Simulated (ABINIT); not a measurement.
BaS:

```xyz
2
Lattice="0.0000 3.1938 3.1938 3.1938 0.0000 3.1938 3.1938 3.1938 0.0000" Properties=species:S:1:pos:R:3 pbc="T T T"
Ba    0.0000    0.0000    0.0000
S     3.1938    3.1938    3.1938
```

Program: ABINIT 10.8.3 (patched build). Alike in all runs: no spin polarisation; cell as given. Hardware: 4 MPI ranks on Arm Neoverse V2, with other jobs on the host.

Q: Order these runs on this cell by their wall time, lowest first.
A. task single point; level PBE-EpsX; potentials or basis SPMS NC PBE v1.0; k mesh 6 × 6 × 6; cutoff (eV) 490; smearing fixed; most SCF steps 60; thinning of the exchange mesh (fockdownsampling) 2 × 2 × 2; dielectric constant that sets the share 4.78571
B. task single point; level PBE; potentials or basis PseudoDojo NC SR PBE v0.4.1 standard; k mesh 5 × 5 × 5; cutoff (eV) 544; smearing fermi-dirac 0.05 eV
C. task dielectric tensor; level PBE; potentials or basis PseudoDojo NC SR PBE v0.4.1 standard; k mesh 4 × 4 × 4, with 4 shifts; cutoff (eV) 544; smearing fixed; stop of the response cycle (tolvrs) 1e-08; acoustic sum rule (asr) 1

A: B (3.5 s), C (55 s), A (390 s).

Caveats: this release of the barium file is off (some runs).
